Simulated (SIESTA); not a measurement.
# CrBrO: equation of state with LDA

The system is CrBrO.

```
Br Cr O
1.0
     3.23200    0.00000    0.00000
     0.00000    3.86300    0.00000
     0.00000    0.00000    8.36000
Br Cr O
2 2 2
Cartesian
  1.6160 0.0000 5.6848
  0.0000 1.9315 2.6752
  0.0000 0.0000 7.5073
  1.6160 1.9315 0.8527
  1.6160 0.0000 0.2926
  0.0000 1.9315 8.0674
```

```
Program             : SIESTA 5.4.2
Task                : equation of state
Functional          : LDA
Potentials or basis : PseudoDojo 0.4 standard (LDA files)
Basis               : DZP (energy shift 0.003 Ry; two zetas on semicore shells)
Grid cutoff         : 800 Ry
Energy shift        : 0.003 Ry
k mesh              : 6 × 5 × 3
Occupations         : fermi-dirac, width 0.05 eV
Spin                : collinear spin, ferromagnetic start
Starting moments    : [0.0, 0.0, 3.0, 3.0, 0.0, 0.0] μB
```

```
Equilibrium volume                        : 17.11 Å³/atom
Bulk modulus at fixed shape and positions : 118 GPa
Pressure derivative of the bulk modulus   : 4.6
```

Energy against volume, from the lowest point:
| volume (Å³/atom) | energy (meV/atom) |
| --- | --- |
| 16.352 | 13.49 |
| 16.700 | 3.76 |
| 17.048 | 0.00 |
| 17.396 | 1.57 |
| 17.744 | 7.88 |
| 18.092 | 18.45 |
| 18.440 | 32.80 |

All runs of the series together: 22 min on 1 thread of Intel(R) Xeon(R) Platinum 8488C (Sapphire Rapids), on a shared host.

Caveat: the cell was scaled at fixed shape and fractional positions, which overstates the stiffness of a crystal with free parameters, most of all of layers and chains; the basis of atomic orbitals isn't converged, which shifts pressures, moduli and gaps.
